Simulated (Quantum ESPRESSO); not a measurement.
A run of Quantum ESPRESSO 7.5 is set up as follows.

pw.in

```
&CONTROL
  calculation = 'scf'
  prefix = 'pwscf'
  outdir = './tmp'
  pseudo_dir = './pseudo'
  tprnfor = .true.
  tstress = .true.
  disk_io = 'low'
/
&SYSTEM
  ibrav = 0
  nat = 4
  ntyp = 2
  ecutwfc = 114
  nbnd = 57
  occupations = 'smearing'
  smearing = 'fd'
  degauss = 0.00367493
/
&ELECTRONS
  conv_thr = 8d-10
  electron_maxstep = 120
  mixing_beta = 0.5
/
ATOMIC_SPECIES
As    74.9216 As.upf
Ga    69.7230 Ga.upf
CELL_PARAMETERS bohr
   7.5467921916    0.0000000000    0.0000000000
  -3.7733960958    6.5357137549    0.0000000000
   0.0000000000    0.0000000000   12.4459425960
ATOMIC_POSITIONS bohr
As     3.7733960962    2.1785712514   10.8779517194
As    -0.0000000004    4.3571425035    4.6549804214
Ga     3.7733960962    2.1785712514    6.2227734075
Ga    -0.0000000004    4.3571425035   12.4457447055
K_POINTS automatic
8 8 4 0 0 0
```

File bands.in:

```
&CONTROL
  calculation = 'bands'
  prefix = 'pwscf'
  outdir = './tmp'
  pseudo_dir = './pseudo'
  disk_io = 'low'
  verbosity = 'high'
/
&SYSTEM
  ibrav = 0
  nat = 4
  ntyp = 2
  ecutwfc = 114
  nbnd = 57
  occupations = 'smearing'
  smearing = 'fd'
  degauss = 0.00367493
/
&ELECTRONS
  conv_thr = 1d-08
  electron_maxstep = 120
  mixing_beta = 0.5
  diago_full_acc = .true.
/
ATOMIC_SPECIES
As    74.9216 As.upf
Ga    69.7230 Ga.upf
CELL_PARAMETERS bohr
   7.5467921916    0.0000000000    0.0000000000
  -3.7733960958    6.5357137549    0.0000000000
   0.0000000000    0.0000000000   12.4459425960
ATOMIC_POSITIONS bohr
As     3.7733960962    2.1785712514   10.8779517194
As    -0.0000000004    4.3571425035    4.6549804214
Ga     3.7733960962    2.1785712514    6.2227734075
Ga    -0.0000000004    4.3571425035   12.4457447055
K_POINTS crystal
60
 0.0000000000  0.0000000000  0.0000000000 1
 0.0625000000  0.0000000000  0.0000000000 1
 0.1250000000  0.0000000000  0.0000000000 1
 0.1875000000  0.0000000000  0.0000000000 1
 0.2500000000  0.0000000000  0.0000000000 1
 0.3125000000  0.0000000000  0.0000000000 1
 0.3750000000  0.0000000000  0.0000000000 1
 0.4375000000  0.0000000000  0.0000000000 1
 0.5000000000  0.0000000000  0.0000000000 1
 0.4583333333  0.0833333333  0.0000000000 1
 0.4166666667  0.1666666667  0.0000000000 1
 0.3750000000  0.2500000000  0.0000000000 1
 0.3333333333  0.3333333333  0.0000000000 1
 0.2962962963  0.2962962963  0.0000000000 1
 0.2592592593  0.2592592593  0.0000000000 1
 0.2222222222  0.2222222222  0.0000000000 1
 0.1851851852  0.1851851852  0.0000000000 1
 0.1481481481  0.1481481481  0.0000000000 1
 0.1111111111  0.1111111111  0.0000000000 1
 0.0740740741  0.0740740741  0.0000000000 1
 0.0370370370  0.0370370370  0.0000000000 1
 0.0000000000  0.0000000000  0.0000000000 1
 0.0000000000  0.0000000000  0.1250000000 1
 0.0000000000  0.0000000000  0.2500000000 1
 0.0000000000  0.0000000000  0.3750000000 1
 0.0000000000  0.0000000000  0.5000000000 1
 0.0625000000  0.0000000000  0.5000000000 1
 0.1250000000  0.0000000000  0.5000000000 1
 0.1875000000  0.0000000000  0.5000000000 1
 0.2500000000  0.0000000000  0.5000000000 1
 0.3125000000  0.0000000000  0.5000000000 1
 0.3750000000  0.0000000000  0.5000000000 1
 0.4375000000  0.0000000000  0.5000000000 1
 0.5000000000  0.0000000000  0.5000000000 1
 0.4666666667  0.0666666667  0.5000000000 1
 0.4333333333  0.1333333333  0.5000000000 1
 0.4000000000  0.2000000000  0.5000000000 1
 0.3666666667  0.2666666667  0.5000000000 1
 0.3333333333  0.3333333333  0.5000000000 1
 0.3030303030  0.3030303030  0.5000000000 1
 0.2727272727  0.2727272727  0.5000000000 1
 0.2424242424  0.2424242424  0.5000000000 1
 0.2121212121  0.2121212121  0.5000000000 1
 0.1818181818  0.1818181818  0.5000000000 1
 0.1515151515  0.1515151515  0.5000000000 1
 0.1212121212  0.1212121212  0.5000000000 1
 0.0909090909  0.0909090909  0.5000000000 1
 0.0606060606  0.0606060606  0.5000000000 1
 0.0303030303  0.0303030303  0.5000000000 1
 0.0000000000  0.0000000000  0.5000000000 1
 0.5000000000  0.0000000000  0.5000000000 1
 0.5000000000  0.0000000000  0.3750000000 1
 0.5000000000  0.0000000000  0.2500000000 1
 0.5000000000  0.0000000000  0.1250000000 1
 0.5000000000  0.0000000000  0.0000000000 1
 0.3333333333  0.3333333333  0.0000000000 1
 0.3333333333  0.3333333333  0.1250000000 1
 0.3333333333  0.3333333333  0.2500000000 1
 0.3333333333  0.3333333333  0.3750000000 1
 0.3333333333  0.3333333333  0.5000000000 1
```

Potentials or basis: PseudoDojo 0.5 SR PBE stringent.

The run is started by

```bash
$ OMP_NUM_THREADS=1 pw.x -in pw.in > pw.out
$ OMP_NUM_THREADS=1 pw.x -in bands.in > bands.out
```

Predict the largest force.

0.014 eV/Å.

Predict the band gap on the k mesh.

0.47 eV, direct.

Forces in eV/Å, atoms in the order of the input:
```
As   0.000  0.000 -0.014
As   0.000  0.000 -0.014
Ga   0.000  0.000  0.014
Ga   0.000  0.000  0.014
```

A hybrid or GW would open this gap; PBE tends to underestimate it.

Time and hardware: the PBE band structure behind this (4 atoms in its input) took 7.7 min of wall time on one thread of AMD EPYC 7B13 (Zen 3). The host was shared with other jobs.
